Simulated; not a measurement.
Pressure against volume: YRh

```cif
data_structure
_symmetry_space_group_name_H-M 'P 1'
_symmetry_Int_Tables_number 1
_cell_length_a 3.4070
_cell_length_b 3.4070
_cell_length_c 3.4070
_cell_angle_alpha 90.000
_cell_angle_beta 90.000
_cell_angle_gamma 90.000
_cell_volume 39.55
loop_
_atom_site_label
_atom_site_type_symbol
_atom_site_fract_x
_atom_site_fract_y
_atom_site_fract_z
_atom_site_occupancy
Y1 Y 0.50000 0.50000 0.50000 1
Rh1 Rh 0.00000 0.00000 0.00000 1
```

The runs use the primitive cell with vectors (3.407, 0.000, 0.000), (0.000, 3.407, 0.000), (0.000, 0.000, 3.407) Å, to which the k mesh refers.

The cell is COD entry 2310893, as deposited and not checked against the literature; nothing was relaxed.

Methods: DFT, PBE, all-electron LAPW, scalar-relativistic; DFT, PBE, PAW with the program's default frozen-core files, scalar-relativistic.

For LAPW: a Γ-centred 11×11×11 k mesh, Fermi–Dirac smearing of 0.05 eV, basis error target 1 meV/atom, no spin polarisation. PAW takes a cutoff of 420 eV at this cell. The runs share mesh, smearing and spin set-up. Plane-wave (PAW) pressures include the program's estimate of the Pulay term.

The cell above is scaled evenly, with fractional coordinates and shape held.

| V/V(cell) | V (Å³/atom) | P, LAPW (GPa) | P, PAW (GPa) |
| --- | --- | --- | --- |
| 0.9600 | 18.983 | 8.03 | 8.04 |
| 0.9800 | 19.378 | 5.21 | 5.21 |
| 1.0000 | 19.774 | 2.66 | 2.67 |
| 1.0200 | 20.169 | 0.37 | 0.37 |
| 1.0400 | 20.565 | -1.69 | -1.69 |

(1) What do Birch–Murnaghan fits to the pressures give?

Answers

(1) LAPW: V0 = 20.24 Å³/atom, B0 = 109 GPa, B0′ = 4.3; PAW: V0 = 20.24 Å³/atom, B0 = 109 GPa, B0′ = 4.3.

Cost: 10 timed runs behind this (inputs of 2 atoms) needed 3.1 to 20 s of wall time each (median 12 s), on one thread of Arm Neoverse V2. Launch command: `dft run input.yaml --threads 1 --pin off --max-ram 2048MiB --backend cpu --events-out ev --progress --plain --runs-dir out`. The hosts were shared, so the times are rough. The program was a development build.
